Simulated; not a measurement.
A plane-wave DFT run (scalar-relativistic PAW potentials unless the input names others): input and command.

```yaml
crystal:
  lattice:
    - [5.4700937624, -5.4700937624, 5.4700937624]
    - [-5.4700937624, 5.4700937624, 5.4700937624]
    - [-5.4700937624, -5.4700937624, -5.4700937624]
  atoms:
    - { symbol: Ag, position: [0.2505241432, -0.0004337595, -0.0002289479] }
    - { symbol: Si, position: [0.5007609345, -0.0020497861, 0.7455138391] }
    - { symbol: Si, position: [0.7502997243, -0.000685515, 0.4997999589] }
    - { symbol: Si, position: [-0.0027092473, 0.2510255774, 0.0011729185] }
    - { symbol: Si, position: [0.2503679713, 0.2472671713, 0.7502139304] }
    - { symbol: Si, position: [-0.0026426017, 0.0006590993, 0.2514527161] }
    - { symbol: Si, position: [0.7502861032, 0.4993090733, -0.000212324] }
    - { symbol: Si, position: [0.50340076, 0.253734146, 0.5043787069] }
    - { symbol: Si, position: [0.747908258, 0.2488937252, 0.2493530836] }
    - { symbol: Si, position: [0.0001195102, 0.4946626088, 0.7482419568] }
    - { symbol: Si, position: [0.5007366139, 0.7449202396, -0.0015679127] }
    - { symbol: Si, position: [0.2502766321, 0.4992902225, 0.4997692472] }
    - { symbol: Si, position: [0.752863625, 0.7514108552, 0.7519443256] }
    - { symbol: Si, position: [0.5033614978, 0.5040005899, 0.2541827626] }
    - { symbol: Si, position: [0.0002071758, 0.7478175592, 0.4952288096] }
    - { symbol: Si, position: [0.2502953014, 0.7496496082, 0.247660095] }
    - { symbol: Si, position: [0.2502893375, 0.0043644801, 0.2661123034] }
    - { symbol: Si, position: [0.5114144412, -0.0059398551, -0.0053277943] }
    - { symbol: Si, position: [0.7530051776, -0.0001254707, 0.7496114461] }
    - { symbol: Si, position: [-0.0001988722, 0.2501366233, 0.2506312501] }
    - { symbol: Si, position: [0.2502312236, 0.2657631267, 0.0049225827] }
    - { symbol: Si, position: [-0.000418069, -0.0011604018, 0.5018942601] }
    - { symbol: Si, position: [0.7477760359, 0.4972807564, 0.2470550192] }
    - { symbol: Si, position: [0.5010685534, 0.2494320765, 0.7525372894] }
    - { symbol: Si, position: [0.7478018141, 0.2465425673, 0.4977188924] }
    - { symbol: Si, position: [-0.0005185788, 0.5013350091, -0.0007390634] }
    - { symbol: Si, position: [0.5010959451, 0.7521187585, 0.2499703213] }
    - { symbol: Si, position: [0.2504006034, 0.4979455823, 0.7489586881] }
    - { symbol: Si, position: [0.7529601474, 0.7490921932, 0.0003858475] }
    - { symbol: Si, position: [0.5008503069, 0.5007541422, 0.5011953147] }
    - { symbol: Si, position: [-0.0110231428, 0.7328698568, 0.7334190249] }
    - { symbol: Si, position: [0.2504525458, 0.7485190492, 0.4984513107] }
  host:
    lattice:
      - [0.0, 2.7350468812, 2.7350468812]
      - [2.7350468812, 0.0, 2.7350468812]
      - [2.7350468812, 2.7350468812, 0.0]
    atoms:
      - { symbol: Si, position: [0.75, 0.75, 0.75] }
      - { symbol: Si, position: [0.5, 0.5, 0.5] }
total_charge: 1
basis:
  ecutwfc: 420
  xc_grid: 2
kpoints:
  mp_grid: { grid: [1, 1, 1], shift: [0.5, 0.5, 0.5] }
hamiltonian:
  xc: pbe
scf:
  occupations: { method: gaussian, width: 0.01 }
  max_iter: 50
output:
  forces: true
  eigenvalues: true
```

```bash
dft run input.yaml --threads 4 --pin off --max-ram 8192MiB --backend cpu --events-out ev --progress --plain --runs-dir out
```

Abridged log:
```
Pseudopotentials: kind: paw
Pseudopotential: Ag, paw, valence charge 19, recommended cutoff 420 eV (normal)
Pseudopotential: Si, paw, valence charge 4, recommended cutoff 420 eV (normal)
Functional definition: PBE
Crystal: 32 atoms, lattice volume = 654.703 Å³
Basis set: ecut = 420 eV, 12839 PW (Γ), exchange–correlation on 128×128×128 points (8 copies of the dense FFT grid, shifted against one another)
Bands: 103, of which v1, the nominal top of the filled ones, is band 71 counted from 1 (70 counted from 0)
Symmetry: 1 space group operations
Space group: P1 (ITA 1), of the structure as read, at distance tolerance 8.7e-5 Å
k-points: 1
Initial density: superposition of atomic densities (neutral atoms scaled as one to the charged cell's electrons: chi_scale 0, normalization atom), corrected by the library's trained network
Initial wavefunctions: pseudopotential atomic-orbital guess
Functional: x = pbe(κ = 0.804, μ = 0.21951497), c = pbe(β = 0.06672455)
SCF iter   1: F=—  HF=-27302.525091 eV  |F-HF|=—  |Δ(HF+E_count)|=         —  Δρ=1.18e-2  dr2=1.06e0  ethr=1.77e-3  ⟨swp⟩=6.0  Hψ=458  notcnv=0  defer=17
SCF iter   2: F=—  HF=-27302.268979 eV  |F-HF|=—  |Δ(HF+E_count)|=   2.56e-1  Δρ=3.05e-3  dr2=9.25e-2  ethr=7.47e-4  ⟨swp⟩=2.0  Hψ=192  notcnv=0  defer=22
SCF iter   3: F=—  HF=-27302.252923 eV  |F-HF|=—  |Δ(HF+E_count)|=   1.61e-2  Δρ=1.50e-3  dr2=2.40e-2  ethr=6.52e-5  ⟨swp⟩=2.0  Hψ=103  notcnv=0  defer=3
automatic band count: iteration 3 solves 82 bands in place of 103: the levels show a gap, and the empty bands left out lie too high to hold charge; the band table lists the bands solved (type scf.n_extra_bands for more)
SCF iter   4: F=—  HF=-27302.252243 eV  |F-HF|=—  |Δ(HF+E_count)|=   6.80e-4  Δρ=1.20e-3  dr2=2.51e-2  ethr=1.69e-5  ⟨swp⟩=3.0  Hψ=152  notcnv=0  defer=3
SCF iter   5: F=—  HF=-27302.251603 eV  |F-HF|=—  |Δ(HF+E_count)|=   6.40e-4  Δρ=3.67e-4  dr2=1.91e-3  ethr=1.69e-5  ⟨swp⟩=1.0  Hψ=79  notcnv=0  defer=3
SCF iter   6: F=—  HF=-27302.251869 eV  |F-HF|=—  |Δ(HF+E_count)|=   2.67e-4  Δρ=8.20e-5  dr2=5.94e-5  ethr=1.34e-6  ⟨swp⟩=2.0  Hψ=103  notcnv=0  defer=3
SCF iter   7: F=—  HF=-27302.251583 eV  |F-HF|=—  |Δ(HF+E_count)|=   2.87e-4  Δρ=1.82e-5  dr2=3.42e-6  ethr=4.18e-8  ⟨swp⟩=2.0  Hψ=149  notcnv=0  defer=3
SCF iter   8: F=—  HF=-27302.251586 eV  |F-HF|=—  |Δ(HF+E_count)|=   3.31e-6  Δρ=2.10e-5  dr2=8.05e-6  ethr=2.41e-9  ⟨swp⟩=2.0  Hψ=150  notcnv=0  defer=3
SCF iter   9: F=—  HF=-27302.251586 eV  |F-HF|=—  |Δ(HF+E_count)|=   1.38e-7  Δρ=4.00e-6  dr2=2.55e-7  ethr=2.41e-9  ⟨swp⟩=1.0  Hψ=79  notcnv=0  defer=3
SCF iter  10: F=-27302.251586 eV  HF=-27302.251586 eV  |F-HF|=1.32e-8  |Δ(HF+E_count)|=   3.44e-8  Δρ=1.11e-6  dr2=2.27e-8  ethr=7.04e-11  ⟨swp⟩=10.0  Hψ=302  notcnv=0
SCF 1 converged in 10 iterations: F = -27302.251586 eV  dr2 = 2.27e-8
SCF converged after 10 iterations
Free energy (F): -27302.251586 eV
Harris-Foulkes:  -27302.251586 eV  (|F-HF|=1.32e-8)
Internal energy: -27302.251583 eV  (E = F + TS)
E sigma→0 (E₀):  -27302.251584 eV
Entropy (-TS):   -0.000003 eV ( 0.000 meV/atom)
Fermi energy:    6.349675 eV
--- Forces (eV/Å), atoms counted from 1 ---
  atom   1  Ag    -0.00227366     0.00198957    -0.00329670
  atom   2  Si     0.06006382    -0.15472427     0.04986174
  atom   3  Si     0.00092960     0.00031441     0.00422173
  atom   4  Si    -0.06188710     0.05333637     0.15573349
  atom   5  Si     0.03730115    -0.00325859    -0.00510632
  atom   6  Si    -0.06569056    -0.15385744    -0.05603265
  atom   7  Si     0.00064872    -0.00132682    -0.00322908
  atom   8  Si    -0.06335793    -0.05522491    -0.16173989
  atom   9  Si    -0.03724824     0.00650212    -0.00933336
  atom  10  Si     0.06370472     0.15809347    -0.05403650
  atom  11  Si     0.05780390    -0.04982386     0.15437343
  atom  12  Si    -0.00064133    -0.00172873     0.00437796
  atom  13  Si    -0.04336421     0.00212860    -0.00047259
  atom  14  Si    -0.06283047     0.15804914     0.05269866
  atom  15  Si     0.06372605     0.05549810    -0.16238185
  atom  16  Si     0.03894225     0.00174898     0.00457889
  atom  17  Si    -0.64912654    -0.01171548    -0.00857363
  atom  18  Si     0.65528323    -0.01736833     0.02167855
  atom  19  Si    -0.13878482     0.12137547     0.01439103
  atom  20  Si     0.09352557     0.10834279    -0.10812524
  atom  21  Si    -0.64870525     0.01012059     0.01528508
  atom  22  Si     0.13989590     0.12247049    -0.01534419
  atom  23  Si    -0.13905319     0.01513707     0.12509579
  atom  24  Si     0.13785395    -0.01478917     0.12456179
  atom  25  Si    -0.13949162    -0.12392752    -0.01626414
  atom  26  Si     0.13831057     0.01572182    -0.11918944
  atom  27  Si     0.13893581    -0.12235750     0.01391170
  atom  28  Si    -0.09352875    -0.10873125    -0.10973896
  atom  29  Si    -0.13619356    -0.01657930    -0.11873523
  atom  30  Si     0.09306647    -0.10924347     0.10862349
  atom  31  Si     0.65444344     0.00485504    -0.00486954
  atom  32  Si    -0.09225999     0.10901015     0.10706177
```

Task: What is wrong with this input?

Result: The fault is one k-point for a small cell (kpoints.mp_grid.grid: [2, 2, 2] → [1, 1, 1], the first being the value of the sound run). Setting it back cures it. The run converged all the same, with an energy at zero smearing 66.74 meV/atom above the reference's, largest force 0.656 eV/Å, gap on the mesh 0.06 eV, so convergence alone doesn't show that an input is right. A reference run on usual settings, whose relaxation ended at this geometry, converged, and the end of its own relaxation has largest force 0.012 eV/Å, no gap on the mesh.

The run took 8.3 s on 4 threads of Intel(R) Xeon(R) Processor @ 2.10GHz (Emerald Rapids) (shared host), peak memory 0.83 GiB.